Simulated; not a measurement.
Theory: DFT, PBE, PAW with the program's default frozen-core files, scalar-relativistic.

Fixed geometries (conventional cell, sites, source; prototypes and MP cells may be hypothetical) and settings:

ScB2: P6/mmm, a = 3.15 Å, b = 3.15 Å, c = 3.52 Å, α = 90.00°, β = 90.00°, γ = 120.00°; Sc 1a (0.000 0.000 0.000), B 2d (0.333 0.667 0.500); COD 1510831, reported; 12×12×9 k mesh, smearing 0.03 eV, no spin
B2W: P6/mmm, a = 3.02 Å, b = 3.02 Å, c = 3.38 Å, α = 90.00°, β = 90.00°, γ = 120.00°; B 2d (0.333 0.667 0.500), W 1a (0.000 0.000 0.000); MP-relaxed cell mp-10144; 13×13×10 k mesh, smearing 0.05 eV, no spin
CrB2: P6/mmm, a = 2.97 Å, b = 2.97 Å, c = 3.07 Å, α = 90.00°, β = 90.00°, γ = 120.00°; Cr 1a (0.000 0.000 0.000), B 2d (0.333 0.667 0.500); COD 1510641, reported; 14×14×12 k mesh, smearing 0.05 eV, cell moment 1.2 μB from parallel starts
GdB2: P6/mmm, a = 3.31 Å, b = 3.31 Å, c = 3.94 Å, α = 90.00°, β = 90.00°, γ = 120.00°; Gd 1a (0.000 0.000 0.000), B 2d (0.333 0.667 0.500); COD 1510702, reported; 13×13×9 k mesh, smearing 0.08 eV, cell moment 7.2 μB from parallel starts

Where the f shell is localised, expect the real compound to differ from this run without U.

Semilocal functionals give too small gaps and can close them; gaps under 0.4 eV may also close off the mesh.

Spin–orbit coupling is left out, though it moves levels of the heavy atoms by tenths of an eV or more.

(1) Order by the Bader charge on B, lowest value first.
A. CrB2 (P6/mmm)
B. ScB2 (P6/mmm)
C. B2W (P6/mmm)
D. GdB2 (P6/mmm)

Answers

(1) B (-0.76 e), D (-0.69 e), C (-0.54 e), A (-0.52 e).

Cost: 4 timed runs behind this (inputs of 3 atoms) needed 21 to 31 s of wall time each, on one thread (processor not recorded). The program was a development build.
